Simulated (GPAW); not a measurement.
# LiCl (Fm-3m) in GPAW: notebook

Aim: see how the results for LiCl move with the level of theory and the settings. Levels: r2SCAN+D3(BJ), PBE. Tasks: equation of state.

All numbers are computed with GPAW 26.7.0; they aren't measurements. Logs are shortened: lines on timing, memory, paths and dates and some standing lists are left out, and cuts for length are marked. The log counts tension as positive stress, the text compression.

**1. Starting point**

Symmetry: Fm-3m, No. 225, cubic system. The conventional cell has a = 5.130 Å, b = 5.130 Å, c = 5.130 Å, α = 90.00°, β = 90.00°, γ = 90.00°. Cl (site symmetry m-3m) has 6 Li at 2.56 Å as nearest neighbours. Li (site symmetry m-3m) is surrounded by 6 Cl at 2.56 Å.

**2. Equation of state, r2SCAN+D3(BJ)**

Contents of run.py:

```python
from ase import Atoms
from ase.calculators.mixing import SumCalculator
from ase.eos import EquationOfState
from ase.io import Trajectory
from ase.units import GPa
from dftd3.ase import DFTD3
from gpaw import GPAW, PW

atoms = Atoms(['Cl', 'Li'],
              cell=[[0.0, 2.56477, 2.56477],
                    [2.56477, 0.0, 2.56477],
                    [2.56477, 2.56477, 0.0]],
              scaled_positions=[[0.5, 0.5, 0.5],
                                [0.0, 0.0, 0.0]],
              pbc=True)

traj = Trajectory('eos.traj', 'w')
volumes, energies = [], []
for x in [0.94, 0.96, 0.98, 1.0, 1.02, 1.04, 1.06]:
    a = atoms.copy()
    a.set_cell(atoms.cell * x**(1 / 3), scale_atoms=True)
    calc = GPAW(mode=PW(800),
                xc='MGGA_X_R2SCAN+MGGA_C_R2SCAN',
                kpts={'size': (7, 7, 7), 'gamma': True},
                occupations={'name': 'fermi-dirac', 'width': 0.05},
                nbands=11,
                convergence={'density': 1e-05, 'energy': 1e-05},
                maxiter=150,
                txt=f'eos-{x:.2f}.txt')
    a.calc = SumCalculator([calc, DFTD3(method='r2scan', damping='d3bj')])
    energies.append(a.get_potential_energy())
    volumes.append(a.get_volume())
    p = -a.get_stress()[:3].mean() / GPa
    calc.write(f'eos-{x:.2f}.gpw')
    traj.write(a)
    print(f'{x:.2f} {volumes[-1]:10.4f} A^3 {energies[-1]:14.6f} eV {p:9.3f} GPa', flush=True)

v0, e0, B = EquationOfState(volumes, energies, eos='birchmurnaghan').fit()
print(f'V0 = {v0:.4f} A^3, E0 = {e0:.6f} eV, B0 = {B / GPa:.2f} GPa')
```

Potentials or basis: GPAW PAW data sets (gpaw-data 1.2.1), pw.

Run with:

```sh
$ OMP_NUM_THREADS=1 python run.py
```

What it wrote:

```text
__  _  _
 | _ |_)|_||  |
 |__||  | ||/\| - 26.7.0

Input parameters:
  mode=PW(ecut=800.0),
  convergence={'density': 1e-05, 'energy': 1e-05},
  kpts=MonkhorstPack(size=(7, 7, 7), gamma=True),
  maxiter=150,
  nbands=11,
  occupations=Occupations(name='fermi-dirac', width=0.05),
  xc=XC(name='MGGA_X_R2SCAN+MGGA_C_R2SCAN')

Diagonalizing LCAO Hamiltonian
Converting LCAO to pw mode

               Cl

       Li

Atoms  # Å, Bohr magnetons
|   | symbol |        x |        y |        z |    initial magnetic moments |
|---|--------|----------|----------|----------|-----------------------------|
| 0 |     Cl | 2.512413 | 2.512413 | 2.512413 | ( 0.0000,  0.0000,  0.0000) |
| 1 |     Li | 0.000000 | 0.000000 | 0.000000 | ( 0.0000,  0.0000,  0.0000) |

Unit cell  # Å
| periodic |        x |        y |        z |  lengths |    angles |
|----------|----------|----------|----------|----------|-----------|
|      yes | 0.000000 | 2.512413 | 2.512413 | 3.553089 | 60.000000 |
|      yes | 2.512413 | 0.000000 | 2.512413 | 3.553089 | 60.000000 |
|      yes | 2.512413 | 2.512413 | 0.000000 | 3.553089 | 60.000000 |

Number of symmetries: 48
Symmetry operations  # r_c * U_cc + t_c -> r_c
|    | kind |            matrix            |
|----|------|------------------------------|
|  0 |  σ   |  1, 0, 0,  1, 0,-1,  1,-1, 0 |
|  1 |  C2  |  1, 0, 0,  1,-1, 0,  1, 0,-1 |
|  2 |  E   |  1, 0, 0,  0, 1, 0,  0, 0, 1 |
|  3 |  σ   |  1, 0, 0,  0, 0, 1,  0, 1, 0 |
|  4 |  C4  |  1, 0,-1,  1, 0, 0,  1,-1, 0 |
|  5 |  S6  |  1, 0,-1,  1,-1, 0,  1, 0, 0 |
|  6 |  σ   |  1, 0,-1,  0, 1,-1,  0, 0,-1 |
|  7 |  C3  |  1, 0,-1,  0, 0,-1,  0, 1,-1 |
|  8 |  S6  |  1,-1, 0,  1, 0, 0,  1, 0,-1 |
|  9 |  C4  |  1,-1, 0,  1, 0,-1,  1, 0, 0 |
| 10 |  C3  |  1,-1, 0,  0,-1, 1,  0,-1, 0 |
| 11 |  σ   |  1,-1, 0,  0,-1, 0,  0,-1, 1 |
| 12 |  σ   |  0, 1, 0,  1, 0, 0,  0, 0, 1 |
| 13 |  C4  |  0, 1, 0,  0, 1,-1, -1, 1, 0 |
| 14 |  C3  |  0, 1, 0,  0, 0, 1,  1, 0, 0 |
| 15 |  S6  |  0, 1, 0, -1, 1, 0,  0, 1,-1 |
| 16 |  C2  |  0, 1,-1,  1, 0,-1,  0, 0,-1 |
| 17 |  σ   |  0, 1,-1,  0, 1, 0, -1, 1, 0 |
| 18 |  S4  |  0, 1,-1,  0, 0,-1,  1, 0,-1 |
| 19 |  C4  |  0, 1,-1, -1, 1, 0,  0, 1, 0 |
| 20 |  C3  |  0, 0, 1,  1, 0, 0,  0, 1, 0 |
| 21 |  σ   |  0, 0, 1,  0, 1, 0,  1, 0, 0 |
| 22 |  S6  |  0, 0, 1,  0,-1, 1, -1, 0, 1 |
| 23 |  C4  |  0, 0, 1, -1, 0, 1,  0,-1, 1 |
| 24 |  S4  |  0, 0,-1,  1, 0,-1,  0, 1,-1 |
| 25 |  C3  |  0, 0,-1,  0, 1,-1,  1, 0,-1 |
| 26 |  C2  |  0, 0,-1,  0,-1, 0, -1, 0, 0 |
| 27 |  S6  |  0, 0,-1, -1, 0, 0,  0,-1, 0 |
| 28 |  S4  |  0,-1, 1,  1,-1, 0,  0,-1, 0 |
| 29 |  C4  |  0,-1, 1,  0, 0, 1, -1, 0, 1 |
| 30 |  C2  |  0,-1, 1,  0,-1, 0,  1,-1, 0 |
| 31 |  σ   |  0,-1, 1, -1, 0, 1,  0, 0, 1 |
| 32 |  C3  |  0,-1, 0,  1,-1, 0,  0,-1, 1 |
| 33 |  S6  |  0,-1, 0,  0, 0,-1, -1, 0, 0 |
| 34 |  S4  |  0,-1, 0,  0,-1, 1,  1,-1, 0 |
| 35 |  C2  |  0,-1, 0, -1, 0, 0,  0, 0,-1 |
| 36 |  C2  | -1, 1, 0,  0, 1, 0,  0, 1,-1 |
| 37 |  S6  | -1, 1, 0,  0, 1,-1,  0, 1, 0 |
| 38 |  S4  | -1, 1, 0, -1, 0, 1, -1, 0, 0 |
| 39 |  C3  | -1, 1, 0, -1, 0, 0, -1, 0, 1 |
| 40 |  S6  | -1, 0, 1,  0, 0, 1,  0,-1, 1 |
| 41 |  C2  | -1, 0, 1,  0,-1, 1,  0, 0, 1 |
| 42 |  C3  | -1, 0, 1, -1, 1, 0, -1, 0, 0 |
| 43 |  S4  | -1, 0, 1, -1, 0, 0, -1, 1, 0 |
| 44 |  C2  | -1, 0, 0,  0, 0,-1,  0,-1, 0 |
| 45 |  i   | -1, 0, 0,  0,-1, 0,  0, 0,-1 |
| 46 |  σ   | -1, 0, 0, -1, 1, 0, -1, 0, 1 |
| 47 |  C2  | -1, 0, 0, -1, 0, 1, -1, 1, 0 |

BZ-sampling:
  Number of BZ points: 343
  Number of IBZ points: 20

  Monkhorst-Pack size: [7, 7, 7]
  Monkhorst-Pack shift: [0, 0, 0]

K-points  # in reciprocal-cell coordinates
|     |                                coordinates |     weight |
|-----|--------------------------------------------|------------|
|   0 | (  0.00000000,   0.00000000,   0.00000000) | 0.00291545 |
|   1 | (  0.14285714,   0.14285714,   0.00000000) | 0.01749271 |
|   2 | (  0.14285714,   0.14285714,   0.14285714) | 0.02332362 |
|   3 | (  0.28571429,   0.14285714,   0.14285714) | 0.03498542 |
|   4 | (  0.28571429,   0.28571429,   0.00000000) | 0.01749271 |
|   5 | (  0.28571429,   0.28571429,   0.14285714) | 0.06997085 |
|   6 | (  0.28571429,   0.28571429,   0.28571429) | 0.02332362 |
|   7 | (  0.42857143,  -0.28571429,  -0.28571429) | 0.03498542 |
|   8 | (  0.42857143,   0.28571429,  -0.42857143) | 0.13994169 |
|   9 | (  0.42857143,   0.28571429,  -0.28571429) | 0.06997085 |
| ... |                                            |            |
|  19 | (  0.42857143,   0.42857143,   0.42857143) | 0.02332362 |

Plane wave coefficients: 1647
Cutoff: 800.0 eV

Spin-components: 1 (collinear spins)
Bands:           11
Projectors:      8
Spin-degeneracy: 2
Datatype:        complex128

Parallelization:
  kpt:    1
  domain: 1
  band:   1

Density:
  Valence electrons: 8.0
  Components: 1
  Grid points: [24 24 24]
  Charge: 0.0  # |e|

Potential:
  Grid points: [24 24 24]

species:
  Cl:
    name:    Chlorine
    Z:       17.0
    valence: 7
    core:    10
    charge:  0.0  # [|e|]
    compensation charges:
      type: gauss
      rc: 0.25  # [Å]
      lmax: 2
    cutoffs:
      filter: 1.40  # [Å]
      core: 1.49  # [Å]
    projectors
    | kind |    occ | energy [eV] | rcut [Å] |
    |------|--------|-------------|----------|
    |   3s |  2.000 |     -20.689 |    0.794 |
    |   3p |  5.000 |      -8.594 |    0.794 |
    |    s |        |       6.523 |    0.794 |
    |    p |        |      18.617 |    0.794 |
    |    d |        |       0.000 |    0.794 |

    Using partial waves for Cl as LCAO basis

  Li:
    name:    Lithium
    Z:       3.0
    valence: 1
    core:    2
    charge:  0.0  # [|e|]
    compensation charges:
      type: gauss
      rc: 0.33  # [Å]
      lmax: 2
    cutoffs:
      filter: 1.91  # [Å]
      core: 2.55  # [Å]
    projectors
    | kind |    occ | energy [eV] | rcut [Å] |
    |------|--------|-------------|----------|
    |   2s |  1.000 |      -2.874 |    1.058 |
    |   2p |  0.000 |      -1.090 |    1.058 |
    |    s |        |      24.337 |    1.058 |

    Using partial waves for Li as LCAO basis

Reference energy: -12757.737216  # eV

eigensolver:
  PPCG
  Converge bands: occupied
  niter=2

density mixing:
  MSR1-Mixer
  Pratt-step length: 0.05
  Maximum mixing coefficient: 0.75
  Old densities: 10
  SVD Regularization: 0.005
  Good broyden scale: 1.0
  Trust region scale: 1.0
  Backstep threshold: 4.0
  History deletion threshold: 6.0
  Fourier metric: weight=20.0, sigma=0.015

occupation numbers:
  Fermi-Dirac:
    width: 0.0500  # eV

poisson solver:
  ecut: 6400.0  # eV

xc functional:
  name: MGGA_X_R2SCAN+MGGA_C_R2SCAN with 2 nearest neighbor stencil

convergence criteria:
- Maximum integral of absolute [dens]ity change: 1e-05 electrons / valence electron
- Maximum [total energy] change in last 3 cyles: 1e-05 eV / valence electron
- Maximum integral of absolute [eigenst]ate change: 4e-08 eV^2 / valence electron
maximum number of iterations: 150

SCF iterations
|iter     | |      energy | eigst |  dens |
|---------|-|-------------|-------|-------|
|iter:   1| |  -14.016486 | -0.54 |       |
|iter:   2| |  -12.260826 | -1.43 | -1.28 |
|iter:   3| |-7431.928778 | +2.90 | -1.24 |
|iter:   4| |   -7.232613 | +2.18 | +1.05 |
|iter:   5| |  -12.235018 | +0.81 | -0.62 |
|iter:   6| |  -12.294964 | -1.40 | -1.92 |
|iter:   7| |  -12.293266 | -3.00 | -1.87 |
|iter:   8| |  -12.292372 | -4.09 | -2.09 |
|iter:   9| |  -12.292205 | -5.24 | -2.40 |
|iter:  10| |  -12.292023 | -4.94 | -2.53 |
|iter:  11| |  -12.291983 | -5.54 | -2.88 |
|iter:  12| |  -12.291977c| -6.46 | -3.28 |
|iter:  13| |  -12.291976c| -6.95 | -3.60 |
|iter:  14| |  -12.291975c| -7.70c| -4.05 |
|iter:  15| |  -12.291975c| -7.47c| -4.59 |
|iter:  16| |  -12.291975c| -8.39c| -5.47c|

Converged in 16 steps
Energy contributions relative to reference atoms: (reference = -12757.737216)

Energy contributions:
  Kinetic:           4.902250
  Coulomb:          -4.833295
  Zero:             -0.026158
  External:          0.000000
  Xc:              -12.334772
  Entropy:          -0.000000
  Spinorbit:         0.000000
  ----------------------------
  Free energy:     -12.291975
  Extrapolated:    -12.291975

dipole moment: (-2.889784, -2.889784, -2.889784)  # |e|*Ang

Fermi level: 7.161
Eigenvalues  # (at kpt = [0.000, 0.000, 0.000])
| band index |      eig [eV] | occ [0-2] |
|------------|---------------|-----------|
|          0 |       -13.356 |     2.000 |
|          1 |         0.873 |     2.000 |
|          2 |         0.873 |     2.000 |
|          3 |         0.873 |     2.000 |
|          4 |         8.499 |     0.000 |
|          5 |        13.441 |     0.000 |
|          6 |        13.441 |     0.000 |
|          7 |        13.441 |     0.000 |
|          8 |        16.158 |     0.000 |
|          9 |        17.120 |     0.000 |
|         10 |        17.136 |     0.000 |

Gap: 7.626 eV
Transition (v -> c):
  (s=0, k=0, n=3, [0.00, 0.00, 0.00]) -> (s=0, k=0, n=4, [0.00, 0.00, 0.00])
No difference between direct/indirect transitions

Stress tensor  # eV/Ang^3
|         x |         y |         z |
|-----------|-----------|-----------|
| -0.015959 | -0.000000 | -0.000000 |
| -0.000000 | -0.015959 |  0.000000 |
| -0.000000 |  0.000000 | -0.015959 |

# Writing to eos-0.94.gpw (mode='')
```

Wall time 3.5 min (1 thread of Arm Neoverse V2, shared host); peak memory 0.4 GiB.

What came out:

* Equilibrium volume: 16.43 Å³/atom (rough: see the caveat)
* Bulk modulus: 37 GPa (rough)

Energy against volume, from the lowest point:
```
volume (Å³/atom)  energy (meV/atom)
          15.859               2.43
          16.196               0.34
          16.534               0.00
          16.871               1.22
          17.209               3.86
          17.546               7.75
          17.883              12.77
```

Caveat: the PAW data sets were made with another functional, which shifts forces and pressure a little.

**3. Equation of state, PBE**

Contents of run.py:

```python
import spglib
from ase import Atoms
from ase.eos import EquationOfState
from ase.io import Trajectory, read
from ase.units import GPa
from gpaw import GPAW, PW, setup_paths

setup_paths.insert(0, '.')

atoms = read('LiCl.cif')
cell, positions, numbers = spglib.find_primitive(
    (atoms.cell[:], atoms.get_scaled_positions(), atoms.numbers), symprec=1e-4)
atoms = Atoms(numbers, cell=cell, scaled_positions=positions, pbc=True)

traj = Trajectory('eos.traj', 'w')
volumes, energies = [], []
for x in [0.94, 0.96, 0.98, 1.0, 1.02, 1.04, 1.06]:
    a = atoms.copy()
    a.set_cell(atoms.cell * x**(1 / 3), scale_atoms=True)
    calc = GPAW(mode=PW(800),
                xc='PBE',
                kpts={'size': (7, 7, 7), 'gamma': True},
                occupations={'name': 'fermi-dirac', 'width': 0.05},
                nbands=11,
                convergence={'density': 1e-05, 'energy': 1e-05},
                maxiter=150,
                txt=f'eos-{x:.2f}.txt')
    a.calc = calc
    energies.append(a.get_potential_energy(force_consistent=True))
    volumes.append(a.get_volume())
    p = -a.get_stress()[:3].mean() / GPa
    calc.write(f'eos-{x:.2f}.gpw')
    traj.write(a)
    print(f'{x:.2f} {volumes[-1]:10.4f} A^3 {energies[-1]:14.6f} eV {p:9.3f} GPa', flush=True)

v0, e0, B = EquationOfState(volumes, energies, eos='birchmurnaghan').fit()
print(f'V0 = {v0:.4f} A^3, E0 = {e0:.6f} eV, B0 = {B / GPa:.2f} GPa')
```

Contents of LiCl.cif:

```cif
data_LiCl
_cell_length_a 5.12954000
_cell_length_b 5.12954000
_cell_length_c 5.12954000
_cell_angle_alpha 90.00000000
_cell_angle_beta 90.00000000
_cell_angle_gamma 90.00000000
_space_group_name_H-M_alt 'Fm-3m'
_space_group_name_Hall '-F 4 2 3'
_space_group_IT_number 225
loop_
_space_group_symop_operation_xyz
'x,y,z'
'-x,-y,-z'
'-y,x,z'
'y,-x,-z'
'-x,-y,z'
'x,y,-z'
'y,-x,z'
'-y,x,-z'
'x,-y,-z'
'-x,y,z'
'-y,-x,-z'
'y,x,z'
'-x,y,-z'
'x,-y,z'
'y,x,-z'
'-y,-x,z'
'z,x,y'
'-z,-x,-y'
'z,-y,x'
'-z,y,-x'
'z,-x,-y'
'-z,x,y'
'z,y,-x'
'-z,-y,x'
'-z,x,-y'
'z,-x,y'
'-z,-y,-x'
'z,y,x'
'-z,-x,y'
'z,x,-y'
'-z,y,x'
'z,-y,-x'
'y,z,x'
'-y,-z,-x'
'x,z,-y'
'-x,-z,y'
'-y,z,-x'
'y,-z,x'
'-x,z,y'
'x,-z,-y'
'-y,-z,x'
'y,z,-x'
'-x,-z,-y'
'x,z,y'
'y,-z,-x'
'-y,z,x'
'x,-z,y'
'-x,z,-y'
'x,y+1/2,z+1/2'
'-x,-y+1/2,-z+1/2'
'-y,x+1/2,z+1/2'
[... 62 lines left out ...]
'-z+1/2,-x,-y+1/2'
'z+1/2,-y,x+1/2'
'-z+1/2,y,-x+1/2'
'z+1/2,-x,-y+1/2'
'-z+1/2,x,y+1/2'
'z+1/2,y,-x+1/2'
'-z+1/2,-y,x+1/2'
'-z+1/2,x,-y+1/2'
'z+1/2,-x,y+1/2'
'-z+1/2,-y,-x+1/2'
'z+1/2,y,x+1/2'
'-z+1/2,-x,y+1/2'
'z+1/2,x,-y+1/2'
'-z+1/2,y,x+1/2'
'z+1/2,-y,-x+1/2'
'y+1/2,z,x+1/2'
'-y+1/2,-z,-x+1/2'
'x+1/2,z,-y+1/2'
'-x+1/2,-z,y+1/2'
'-y+1/2,z,-x+1/2'
'y+1/2,-z,x+1/2'
'-x+1/2,z,y+1/2'
'x+1/2,-z,-y+1/2'
'-y+1/2,-z,x+1/2'
'y+1/2,z,-x+1/2'
'-x+1/2,-z,-y+1/2'
'x+1/2,z,y+1/2'
'y+1/2,-z,-x+1/2'
'-y+1/2,z,x+1/2'
'x+1/2,-z,y+1/2'
'-x+1/2,z,-y+1/2'
'x+1/2,y+1/2,z'
'-x+1/2,-y+1/2,-z'
'-y+1/2,x+1/2,z'
'y+1/2,-x+1/2,-z'
'-x+1/2,-y+1/2,z'
'x+1/2,y+1/2,-z'
'y+1/2,-x+1/2,z'
'-y+1/2,x+1/2,-z'
'x+1/2,-y+1/2,-z'
'-x+1/2,y+1/2,z'
'-y+1/2,-x+1/2,-z'
'y+1/2,x+1/2,z'
'-x+1/2,y+1/2,-z'
'x+1/2,-y+1/2,z'
'y+1/2,x+1/2,-z'
'-y+1/2,-x+1/2,z'
'z+1/2,x+1/2,y'
'-z+1/2,-x+1/2,-y'
'z+1/2,-y+1/2,x'
'-z+1/2,y+1/2,-x'
'z+1/2,-x+1/2,-y'
'-z+1/2,x+1/2,y'
'z+1/2,y+1/2,-x'
'-z+1/2,-y+1/2,x'
'-z+1/2,x+1/2,-y'
'z+1/2,-x+1/2,y'
'-z+1/2,-y+1/2,-x'
'z+1/2,y+1/2,x'
'-z+1/2,-x+1/2,y'
'z+1/2,x+1/2,-y'
'-z+1/2,y+1/2,x'
'z+1/2,-y+1/2,-x'
'y+1/2,z+1/2,x'
'-y+1/2,-z+1/2,-x'
'x+1/2,z+1/2,-y'
'-x+1/2,-z+1/2,y'
'-y+1/2,z+1/2,-x'
'y+1/2,-z+1/2,x'
'-x+1/2,z+1/2,y'
'x+1/2,-z+1/2,-y'
'-y+1/2,-z+1/2,x'
'y+1/2,z+1/2,-x'
'-x+1/2,-z+1/2,-y'
'x+1/2,z+1/2,y'
'y+1/2,-z+1/2,-x'
'-y+1/2,z+1/2,x'
'x+1/2,-z+1/2,y'
'-x+1/2,z+1/2,-y'
loop_
_atom_site_label
_atom_site_type_symbol
_atom_site_symmetry_multiplicity
_atom_site_Wyckoff_symbol
_atom_site_fract_x
_atom_site_fract_y
_atom_site_fract_z
_atom_site_occupancy
Cl1 Cl 4 b 0.5000000000 0.0000000000 0.0000000000 1
Li1 Li 4 a 0.0000000000 0.0000000000 0.0000000000 1
```

Potentials or basis: PAW data sets generated in the run's folder for this functional, pw.

Run with:

```sh
$ gpaw-setup -f PBE Cl Li
$ OMP_NUM_THREADS=1 python run.py
```

Wall time 41 s (1 thread of Arm Neoverse V2, shared host); peak memory 0.21 GiB.

The run converged. Its results:

```yaml
Equilibrium_volume: 17.12 Å³/atom
Bulk_modulus: 32 GPa
Pressure_derivative_of_the_bulk_modulus: 4.2
```

Energy against volume, from the lowest point:
```csv
volume (Å³/atom),energy (meV/atom)
15.859,10.49
16.196,5.39
16.534,2.06
16.871,0.31
17.209,0.00
17.546,0.98
17.883,3.13
```
